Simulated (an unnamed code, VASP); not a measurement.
Given: the input of a run of VASP 6.6.1 on FeO (Wuestite).

File INCAR:

```
SYSTEM = FeO
PREC = Accurate
ENCUT = 520
EDIFF = 1E-7
ISMEAR = -1
SIGMA = 0.05
LREAL = .False.
LASPH = .True.
NELM = 150
ALGO = Normal
ISIF = 2
LWAVE = .False.
LCHARG = .False.
ISPIN = 2
MAGMOM = 3 0
LORBIT = 11
LMAXMIX = 4
GGA = PS
NBANDS = 18
```

The input KPOINTS:

```
regular mesh
0
Gamma
  9 9 9
  0 0 0
```

Contents of POSCAR:

```
FeO
1.0
    0.0000000000      2.1338460000      2.1554000000
    2.1338460000      0.0000000000      2.1554000000
    2.1338460000      2.1338460000      0.0000000000
Fe O
1 1
Direct
    0.0000000000      0.0000000000      0.0000000000
    0.5000000000      0.5000000000      0.5000000000
```

Potentials or basis: VASP PAW PBE potentials, release 64 (Fe, O).

Run with:

```sh
$ cat potpaw_PBE.64/Fe/POTCAR potpaw_PBE.64/O/POTCAR > POTCAR
$ mpirun -np 1 vasp_std > vasp.out
```

Q: Translate it to the unnamed code. Potentials there: unnamed-code PAW.

A: As run (the cutoff follows the program's own potentials):

File input.yaml:

```yaml
crystal:
  lattice:
    - [0.0, 2.133846, 2.1554]
    - [2.133846, 0.0, 2.1554]
    - [2.133846, 2.133846, 0.0]
  atoms:
    - { symbol: Fe, position: [0.0, 0.0, 0.0], spin: 3.0 }
    - { symbol: O, position: [0.5, 0.5, 0.5] }
hamiltonian:
  xc: pbesol
  pseudopotentials: { kind: paw }
magnetization:
  spin_polarized: true
kpoints:
  mp_grid: { grid: [9, 9, 9] }
scf:
  occupations: { method: fermi_dirac, width: 0.05 }
output:
  forces: true
  stress: true
  eigenvalues: true
```

Potentials or basis: unnamed-code PAW.

Command:

```bash
$ dft run input.yaml --threads 2 --pin off --max-ram 5632MiB --backend cpu --events-out ev --progress --plain --runs-dir out
```

Both were run:

|  | VASP | unnamed code | unnamed code less VASP |
| --- | --- | --- | --- |
| gap on the k mesh at the Fermi level (eV) | none | none | - |
| pressure (GPa) | -4.6 | -5.0 | -0.37 |
| largest component of the traceless stress (GPa) | 0.91 | 0.86 | -0.044 |
| net moment per atom (μB) | 2.00 | 2.00 | 0.000 |
| size of the moment on the site where the two differ most (μB) | 3.61 | 3.43 | -0.180 |

Site moments also hang on the region over which each program counts them. A gap of «none» marks a metal or a gap that the smearing closes. The two sets of potentials don't hold the same shells in valence.

Caveats: a cell with one magnetic atom can't hold antiferromagnetic order, which such compounds often take; semilocal functionals often make such compounds metallic where correlation or magnetic order opens a gap, which also shifts bond lengths; the PAW data sets were made with another functional, which shifts forces and pressure a little (VASP); the pressure holds a Pulay correction of +0.7 GPa for the finite cutoff (unnamed code); the PAW data sets come from PBE, with cores solved anew for the run's functional, which leaves a small shift of forces and pressure (unnamed code).

Run times:

- unnamed code: 2.7 s of wall time on 2 threads of an Arm Neoverse V1, started by `dft run input.yaml --threads 2 --pin off --max-ram 5632MiB --backend cpu --events-out ev --progress --plain --runs-dir out`.

Each run was timed once on a shared host, so it is rough. A time includes anything else that the run computed. The unnamed code was a development build.
